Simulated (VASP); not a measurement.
LuNi5:

```xyz
6
Lattice="4.8340 0.0000 0.0000 -2.4170 4.1864 0.0000 0.0000 0.0000 3.9690" Properties=species:S:1:pos:R:3 pbc="T T T"
Lu    0.0000    0.0000    0.0000
Ni    2.4170    1.3955    0.0000
Ni    0.0000    2.7909    0.0000
Ni   -1.2085    2.0932    1.9845
Ni    1.2085    2.0932    1.9845
Ni    2.4170    0.0000    1.9845
```

| Item | Value |
| --- | --- |
| Program | VASP 6.6.1 |
| Task | single point |
| Functional | PBE |
| Potentials or basis | VASP PAW PBE potentials, release 64 (Lu, Ni) |
| Cutoff | 520 eV |
| k mesh | 7 × 7 × 7 |
| Occupations | fermi-dirac, width 0.05 eV |
| Spin | collinear spin, ferromagnetic start |
| Starting moments | [0.0, 1.0, 1.0, 1.0, 1.0, 1.0] μB |

On this cell: pressure -0.2 GPa; largest force under 0.003 eV/Å; net moment 1.46 μB per cell; site moments Lu -0.05; Ni +0.26, +0.35 μB; band gap on the k mesh none (metal or under the smearing width).

The same run follows on a disturbed copy (atoms moved at random, drawn with an rms of 0.05 Å):

```
Lu Ni
1.0
     4.83400    0.00000    0.00000
    -2.41700    4.18637    0.00000
     0.00000    0.00000    3.96900
Lu Ni
1 5
Direct
  0.99481 0.99558 0.99783
  0.67486 0.34282 0.98861
  0.32651 0.66288 0.99853
  0.99479 0.50186 0.49152
  0.51121 0.49545 0.49176
  0.48953 0.98995 0.50719
```

What changes?

The energy (extrapolated to zero smearing) moves by +14.0 meV/atom; pressure 0.4 GPa; largest force 1.038 eV/Å; net moment 1.47 μB per cell; site moments Lu -0.05; Ni +0.26, +0.27, +0.35, +0.36 μB; band gap on the k mesh none (metal or under the smearing width).

Forces in eV/Å, atoms in the order of the input:
```
Lu   0.051  0.232  0.003
Ni  -0.060 -0.424  0.360
Ni   0.175 -0.123 -0.074
Ni   0.595 -0.215  0.090
Ni  -1.007  0.245  0.047
Ni   0.246  0.285 -0.426
```

Stress tensor (GPa, compression positive):
```
 0.63 -0.01 -0.03
-0.01  0.53 -0.20
-0.03 -0.20  0.09
```

Caveats: spin-orbit coupling is left out, which moves the levels of the heavy elements.

Cost: of two timed runs behind this (PBE single point; inputs of 6 atoms), the shorter took 3.2 min of wall time and the longer 18 min, on one MPI rank of Intel Xeon 6975P-C (Granite Rapids). Launch command: `mpirun -np 1 vasp_std > vasp.out`. The hosts were shared with other jobs.
